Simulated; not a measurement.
Band structure of NaScO$_{2}$

```
CELL_PARAMETERS angstrom
1.58300 0.91395 5.42333
-1.58300 0.91395 5.42333
0.00000 -1.82789 5.42333
ATOMIC_POSITIONS crystal
Na 0.50000 0.50000 0.50000
Sc 0.00000 0.00000 0.00000
O 0.26200 0.26200 0.26200
O 0.73800 0.73800 0.73800
```

Atom numbers follow the list: Na1, Sc2, O3, O4.

The cell is COD entry 1537430, as deposited and not checked against the literature; nothing was relaxed.

Level of theory: DFT, PBE, all-electron LAPW, scalar-relativistic.

Sampling and basis: a Γ-centred 9×9×9 k mesh, Fermi–Dirac smearing of 0.01 eV, basis error target 1 meV/atom, no spin polarisation.

Points in fractions of the reciprocal vectors of this cell: Γ (0, 0, 0), T (0.5, 0.5, 0.5), H2 (0.814, 0.186, 0.5), H0 (0.5, -0.186, 0.186), L (0.5, 0, 0), S0 (0.343, -0.343, 0), S2 (0.657, 0, 0.343), F (0.5, 0, 0.5). The path joins them by straight lines in the order Γ–T–H2–H0–L–Γ–S0–S2–F; legs that retrace an earlier one aren't tabulated. Energies are in eV from the top of the valence band.

Task: Metal or insulator at this level of theory?

Result: An insulator or semiconductor: gap 3.77 eV, indirect from Γ to F (0.5, 0, 0.5).

Task: Tabulate bands 20 to 25, counted from the lowest band of the run, along the path.

Result: 
```json
{"k (1/Å)": "0.00", "point": "Γ", "band 20": "-0.24", "band 21": "0.00", "band 22": "0.00", "band 23": "4.87", "band 24": "4.87", "band 25": "5.26"}
{"k (1/Å)": "0.08", "point": "", "band 20": "-0.29", "band 21": "0.00", "band 22": "0.00", "band 23": "4.87", "band 24": "4.87", "band 25": "5.30"}
{"k (1/Å)": "0.17", "point": "", "band 20": "-0.43", "band 21": "-0.02", "band 22": "-0.02", "band 23": "4.88", "band 24": "4.88", "band 25": "5.32"}
{"k (1/Å)": "0.25", "point": "", "band 20": "-0.65", "band 21": "-0.03", "band 22": "-0.03", "band 23": "4.88", "band 24": "4.88", "band 25": "5.30"}
{"k (1/Å)": "0.33", "point": "", "band 20": "-0.90", "band 21": "-0.05", "band 22": "-0.05", "band 23": "4.89", "band 24": "4.89", "band 25": "5.28"}
{"k (1/Å)": "0.41", "point": "", "band 20": "-1.16", "band 21": "-0.07", "band 22": "-0.07", "band 23": "4.89", "band 24": "4.89", "band 25": "5.25"}
{"k (1/Å)": "0.50", "point": "", "band 20": "-1.38", "band 21": "-0.08", "band 22": "-0.08", "band 23": "4.89", "band 24": "4.89", "band 25": "5.23"}
{"k (1/Å)": "0.58", "point": "T", "band 20": "-1.47", "band 21": "-0.08", "band 22": "-0.08", "band 23": "4.89", "band 24": "4.89", "band 25": "5.23"}
{"k (1/Å)": "0.76", "point": "", "band 20": "-1.07", "band 21": "-0.29", "band 22": "-0.15", "band 23": "4.85", "band 24": "4.96", "band 25": "5.27"}
{"k (1/Å)": "0.94", "point": "", "band 20": "-0.75", "band 21": "-0.65", "band 22": "-0.34", "band 23": "4.76", "band 24": "5.00", "band 25": "5.47"}
{"k (1/Å)": "1.11", "point": "", "band 20": "-1.12", "band 21": "-0.66", "band 22": "-0.40", "band 23": "4.71", "band 24": "4.93", "band 25": "5.78"}
{"k (1/Å)": "1.29", "point": "", "band 20": "-1.20", "band 21": "-1.02", "band 22": "-0.36", "band 23": "4.75", "band 24": "4.83", "band 25": "6.07"}
{"k (1/Å)": "1.47", "point": "", "band 20": "-1.34", "band 21": "-1.19", "band 22": "-0.47", "band 23": "4.79", "band 24": "4.89", "band 25": "6.18"}
{"k (1/Å)": "1.65", "point": "", "band 20": "-1.50", "band 21": "-1.16", "band 22": "-0.67", "band 23": "4.86", "band 24": "5.13", "band 25": "6.04"}
{"k (1/Å)": "1.83", "point": "H2", "band 20": "-1.43", "band 21": "-1.20", "band 22": "-0.88", "band 23": "5.03", "band 24": "5.41", "band 25": "5.71"}
{"k (1/Å)": "1.89", "point": "", "band 20": "-1.41", "band 21": "-1.21", "band 22": "-0.89", "band 23": "5.05", "band 24": "5.44", "band 25": "5.67"}
{"k (1/Å)": "1.94", "point": "", "band 20": "-1.39", "band 21": "-1.22", "band 22": "-0.90", "band 23": "5.06", "band 24": "5.48", "band 25": "5.63"}
{"k (1/Å)": "2.00", "point": "", "band 20": "-1.38", "band 21": "-1.23", "band 22": "-0.91", "band 23": "5.06", "band 24": "5.52", "band 25": "5.59"}
{"k (1/Å)": "2.06", "point": "", "band 20": "-1.38", "band 21": "-1.23", "band 22": "-0.91", "band 23": "5.06", "band 24": "5.52", "band 25": "5.59"}
{"k (1/Å)": "2.12", "point": "", "band 20": "-1.39", "band 21": "-1.22", "band 22": "-0.90", "band 23": "5.06", "band 24": "5.48", "band 25": "5.63"}
{"k (1/Å)": "2.18", "point": "", "band 20": "-1.41", "band 21": "-1.21", "band 22": "-0.89", "band 23": "5.05", "band 24": "5.44", "band 25": "5.67"}
{"k (1/Å)": "2.23", "point": "H0", "band 20": "-1.43", "band 21": "-1.20", "band 22": "-0.88", "band 23": "5.03", "band 24": "5.41", "band 25": "5.71"}
{"k (1/Å)": "2.34", "point": "", "band 20": "-1.32", "band 21": "-1.25", "band 22": "-0.99", "band 23": "5.13", "band 24": "5.50", "band 25": "5.57"}
{"k (1/Å)": "2.45", "point": "", "band 20": "-1.29", "band 21": "-1.22", "band 22": "-1.07", "band 23": "5.03", "band 24": "5.49", "band 25": "5.73"}
{"k (1/Å)": "2.55", "point": "", "band 20": "-1.27", "band 21": "-1.25", "band 22": "-1.04", "band 23": "4.78", "band 24": "5.63", "band 25": "5.87"}
{"k (1/Å)": "2.66", "point": "", "band 20": "-1.34", "band 21": "-1.10", "band 22": "-0.99", "band 23": "4.52", "band 24": "5.78", "band 25": "6.01"}
{"k (1/Å)": "2.76", "point": "", "band 20": "-1.43", "band 21": "-0.96", "band 22": "-0.87", "band 23": "4.29", "band 24": "5.90", "band 25": "6.12"}
{"k (1/Å)": "2.87", "point": "", "band 20": "-1.52", "band 21": "-0.94", "band 22": "-0.69", "band 23": "4.13", "band 24": "5.97", "band 25": "6.21"}
{"k (1/Å)": "2.97", "point": "L", "band 20": "-1.56", "band 21": "-0.94", "band 22": "-0.63", "band 23": "4.08", "band 24": "6.00", "band 25": "6.24"}
{"k (1/Å)": "3.14", "point": "", "band 20": "-1.55", "band 21": "-0.87", "band 22": "-0.63", "band 23": "4.12", "band 24": "5.96", "band 25": "6.17"}
{"k (1/Å)": "3.30", "point": "", "band 20": "-1.53", "band 21": "-0.63", "band 22": "-0.60", "band 23": "4.23", "band 24": "5.86", "band 25": "6.00"}
{"k (1/Å)": "3.47", "point": "", "band 20": "-1.54", "band 21": "-0.52", "band 22": "-0.35", "band 23": "4.39", "band 24": "5.72", "band 25": "5.74"}
{"k (1/Å)": "3.64", "point": "", "band 20": "-1.42", "band 21": "-0.38", "band 22": "-0.17", "band 23": "4.56", "band 24": "5.44", "band 25": "5.56"}
{"k (1/Å)": "3.80", "point": "", "band 20": "-0.76", "band 21": "-0.20", "band 22": "-0.13", "band 23": "4.73", "band 24": "5.16", "band 25": "5.44"}
{"k (1/Å)": "3.97", "point": "", "band 20": "-0.22", "band 21": "-0.19", "band 22": "-0.06", "band 23": "4.84", "band 24": "4.95", "band 25": "5.39"}
{"k (1/Å)": "4.13", "point": "Γ", "band 20": "-0.24", "band 21": "0.00", "band 22": "0.00", "band 23": "4.87", "band 24": "4.87", "band 25": "5.26"}
{"k (1/Å)": "4.33", "point": "", "band 20": "-0.30", "band 21": "-0.18", "band 22": "-0.08", "band 23": "4.84", "band 24": "4.96", "band 25": "5.40"}
{"k (1/Å)": "4.52", "point": "", "band 20": "-0.94", "band 21": "-0.33", "band 22": "-0.11", "band 23": "4.80", "band 24": "5.08", "band 25": "5.55"}
{"k (1/Å)": "4.72", "point": "", "band 20": "-1.35", "band 21": "-0.68", "band 22": "-0.22", "band 23": "4.83", "band 24": "5.06", "band 25": "5.88"}
{"k (1/Å)": "4.91", "point": "", "band 20": "-1.42", "band 21": "-1.03", "band 22": "-0.48", "band 23": "4.96", "band 24": "5.01", "band 25": "6.13"}
{"k (1/Å)": "5.11", "point": "", "band 20": "-1.59", "band 21": "-1.23", "band 22": "-0.79", "band 23": "5.01", "band 24": "5.15", "band 25": "6.09"}
{"k (1/Å)": "5.30", "point": "", "band 20": "-1.35", "band 21": "-1.22", "band 22": "-1.05", "band 23": "5.10", "band 24": "5.36", "band 25": "5.80"}
{"k (1/Å)": "5.49", "point": "S0", "band 20": "-1.37", "band 21": "-1.23", "band 22": "-0.91", "band 23": "5.06", "band 24": "5.53", "band 25": "5.58"}
{"k (1/Å)": "5.55", "point": "", "band 20": "-1.37", "band 21": "-1.23", "band 22": "-0.92", "band 23": "5.08", "band 24": "5.52", "band 25": "5.58"}
{"k (1/Å)": "5.61", "point": "", "band 20": "-1.37", "band 21": "-1.23", "band 22": "-0.93", "band 23": "5.09", "band 24": "5.51", "band 25": "5.58"}
{"k (1/Å)": "5.66", "point": "", "band 20": "-1.37", "band 21": "-1.22", "band 22": "-0.94", "band 23": "5.09", "band 24": "5.50", "band 25": "5.59"}
{"k (1/Å)": "5.72", "point": "", "band 20": "-1.37", "band 21": "-1.22", "band 22": "-0.94", "band 23": "5.09", "band 24": "5.50", "band 25": "5.59"}
{"k (1/Å)": "5.77", "point": "", "band 20": "-1.37", "band 21": "-1.23", "band 22": "-0.93", "band 23": "5.09", "band 24": "5.51", "band 25": "5.58"}
{"k (1/Å)": "5.83", "point": "", "band 20": "-1.37", "band 21": "-1.23", "band 22": "-0.92", "band 23": "5.08", "band 24": "5.52", "band 25": "5.58"}
{"k (1/Å)": "5.89", "point": "S2", "band 20": "-1.37", "band 21": "-1.23", "band 22": "-0.91", "band 23": "5.06", "band 24": "5.53", "band 25": "5.58"}
{"k (1/Å)": "5.97", "point": "", "band 20": "-1.45", "band 21": "-1.22", "band 22": "-0.81", "band 23": "4.86", "band 24": "5.58", "band 25": "5.68"}
{"k (1/Å)": "6.06", "point": "", "band 20": "-1.51", "band 21": "-1.23", "band 22": "-0.74", "band 23": "4.61", "band 24": "5.69", "band 25": "5.79"}
{"k (1/Å)": "6.15", "point": "", "band 20": "-1.36", "band 21": "-1.24", "band 22": "-0.69", "band 23": "4.36", "band 24": "5.79", "band 25": "5.90"}
{"k (1/Å)": "6.24", "point": "", "band 20": "-1.29", "band 21": "-1.08", "band 22": "-0.67", "band 23": "4.13", "band 24": "5.89", "band 25": "6.02"}
{"k (1/Å)": "6.33", "point": "", "band 20": "-1.31", "band 21": "-0.86", "band 22": "-0.68", "band 23": "3.94", "band 24": "5.97", "band 25": "6.12"}
{"k (1/Å)": "6.42", "point": "", "band 20": "-1.32", "band 21": "-0.71", "band 22": "-0.69", "band 23": "3.82", "band 24": "6.02", "band 25": "6.20"}
{"k (1/Å)": "6.51", "point": "F", "band 20": "-1.33", "band 21": "-0.70", "band 22": "-0.66", "band 23": "3.77", "band 24": "6.04", "band 25": "6.23"}
```

Kohn–Sham gaps of semilocal functionals usually fall short of measured ones.

The run behind this (4 atoms in its input) needed 70 s of wall time on one thread of Intel Xeon Platinum 8488C (Sapphire Rapids). Command: `dft run input.yaml --threads 1 --pin off --max-ram 3072MiB --backend cpu --events-out ev --progress --plain --runs-dir out`. The host was shared with other jobs. The program was a development build.
